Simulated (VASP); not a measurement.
The system is LaNiC2.

```
La Ni C
1.0
     3.99680    0.00000    0.00000
     0.00000    2.26940    3.05973
     0.00000   -2.26940    3.05973
La Ni C
1 1 2
Direct
  0.00000 0.00054 0.00054
  0.50000 0.61158 0.61158
  0.50000 0.45108 0.15180
  0.50000 0.15180 0.45108
```

The cell is a database's computed one.

- Program: VASP 6.6.1
- Task: relaxation of cell and atoms
- Functional: PBEsol
- Potentials or basis: VASP PAW PBE potentials, release 64 (La, Ni, C)
- Cutoff: 600 eV
- k mesh: 10 × 12 × 12
- Occupations: gaussian, width 0.1 eV
- Spin: no spin polarisation

At the start: pressure -3.6 GPa; volume 13.88 Å³/atom.

**Question.** How do energy, volume and symmetry change on relaxing?

**Answer.** Over 12 steps the energy falls by 5.6 meV/atom and the volume is 13.48 Å³/atom (-2.9 %); space group Amm2 (No. 38, to 0.05 Å).

Step by step:
| step | energy change (eV) | largest force (eV/Å) | pressure (GPa) | volume (Å³) |
| --- | --- | --- | --- | --- |
| 1 | 0.0000 | 0.3001 | -3.59 | 55.51 |
| 2 | -0.0121 | 0.4001 | 2.32 | 53.05 |
| 3 | -0.0212 | 0.1215 | -0.16 | 53.99 |
| 4 | -0.0212 | 0.2584 | 0.63 | 53.81 |
| 5 | -0.0218 | 0.0734 | 0.28 | 53.90 |
| 6 | -0.0224 | 0.0284 | -0.03 | 53.92 |
| 7 | -0.0224 | 0.0277 | -0.03 | 53.92 |
| 8 | -0.0224 | 0.0110 | -0.02 | 53.90 |
| 9 | -0.0224 | 0.0159 | 0.00 | 53.90 |
| 10 | -0.0224 | 0.0150 | 0.03 | 53.90 |
| 11 | -0.0224 | 0.0167 | 0.03 | 53.91 |
| 12 | -0.0224 | 0.0011 | 0.01 | 53.90 |

Final structure:
```
La Ni C
1.0
     3.94061    0.00000    0.00000
     0.00000    2.26379    3.02116
     0.00000   -2.26379    3.02116
La Ni C
1 1 2
Direct
  0.00000 0.00066 0.00066
  0.50000 0.61185 0.61185
  0.50000 0.45212 0.15036
  0.50000 0.15036 0.45212
```

Caveat: the PAW data sets were made with another functional, which shifts forces and pressure a little.

The PBEsol cell relaxation behind this (4 atoms in its input) needed 20 min on one MPI rank of Intel Xeon Platinum 8488C (Sapphire Rapids). Launch command: `mpirun -np 1 vasp_std > vasp.out`. The host was shared, so the time is rough.
